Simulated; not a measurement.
**YbMg2Bi2 (P-3m1): equation of state**

One table from this session's results is given with a row withheld; the runs are named, their logs left out.

Method: DFT r²SCAN, scalar-relativistic, plane waves, PAW.

1 further run of the same task is left out (it didn't finish). Runs told in other sessions of the task aren't counted.

### The starting structure

Symmetry: P-3m1, No. 164, trigonal system. The conventional cell has a = 4.741 Å, b = 4.741 Å, c = 7.620 Å, α = 90.00°, β = 90.00°, γ = 120.00°. Around Yb (site symmetry -3m) lie 6 Bi at 3.29 Å. Mg (site symmetry 3m) has 4 Bi at 2.91 to 2.98 Å in its first shell of neighbours. Bi (site symmetry 3m) is surrounded by 4 Mg at 2.91 to 2.98 Å and 3 Yb at 3.29 Å.

Coordinates:

```
Yb Mg Bi
1.0
     4.74109    0.00000    0.00000
    -2.37055    4.10591    0.00000
     0.00000    0.00000    7.62010
Yb Mg Bi
1 2 2
Direct
  0.00000 0.00000 0.00000
  0.66667 0.33333 0.63021
  0.33333 0.66667 0.36979
  0.66667 0.33333 0.23923
  0.33333 0.66667 0.76077
```

An earlier run at r²SCAN left this cell at 29.667 Å³/atom and 0.03 GPa (8×8×4 mesh).

Volume factors to run: 0.980, 1.020, 0.960, 1.040, 1.070.

Set-up of the first run:

File input.yaml:

```yaml
crystal:
  lattice:
    - [4.7092727419, 0.0, 0.0]
    - [-2.354636371, 4.0783498278, 0.0]
    - [0.0, 0.0, 7.5689563897]
  atoms:
    - { symbol: Yb, position: [0.0, 0.0, 0.0] }
    - { symbol: Mg, position: [0.6666666667, 0.3333333333, 0.630214446] }
    - { symbol: Mg, position: [0.3333333333, 0.6666666667, 0.369785554] }
    - { symbol: Bi, position: [0.6666666667, 0.3333333333, 0.2392321594] }
    - { symbol: Bi, position: [0.3333333333, 0.6666666667, 0.7607678406] }
basis:
  ecutwfc: 500
  ecutrho_ratio: 4
kpoints:
  mp_grid: { grid: [8, 8, 4] }
hamiltonian:
  xc: r2scan
scf:
  occupations: { method: gaussian, width: 0.05 }
output:
  forces: true
  stress: true
  eigenvalues: true
relax:
  f_tol: 0.01
  max_steps: 40
  cell: { stress_tol: 0.1, fix: [volume] }
```

Command:

```sh
$ dft run input.yaml --threads 4 --pin off --max-ram 7168MiB --backend cpu --events-out ev --progress --plain --runs-dir out
```

Steps of the session up to this table: Volume × 0.980; Volume × 1.020; Scaling the volume by 0.960; Scaling the volume by 1.040; Volume × 1.070.

One table of the session follows, with a row left open; its other results are not shown here.

It belongs to the step «Energy and pressure against volume». 

```
volume (Å³/atom)  energy (meV/atom)  pressure (GPa)
          28.481               6.66            1.82
          29.074               1.68            0.88
          29.667               0.00            0.03
          30.261                  ?               ?
          30.854               5.21           -1.38
          31.744              15.47           -2.29
```

Estimate the missing values for volume (Å³/atom) = 30.261.

Worked estimate for «energy (meV/atom)». A straight line through the neighbours (29.667, 0.00) and (30.854, 5.21) gives 0.00 + (5.21 − 0.00) × (30.261 − 29.667) / (30.854 − 29.667) = 2.61; a parabola fitted to 4 rows on both sides gives 1.34.

As computed: energy (meV/atom): 1.30; pressure (GPa): -0.72. In «energy (meV/atom)» the line misses by +1.31 and the parabola by +0.04.

Wall time of the runs with 5 atoms in the input, where recorded: r2SCAN fixed-volume relaxation (5 runs), 12 to 13 s each; r2SCAN single point, 20 s. They ran on 4 threads of AMD EPYC 9R45 (Zen 5). This isn't a like-for-like benchmark. The hosts were shared, so the times are rough. The program was a development build.
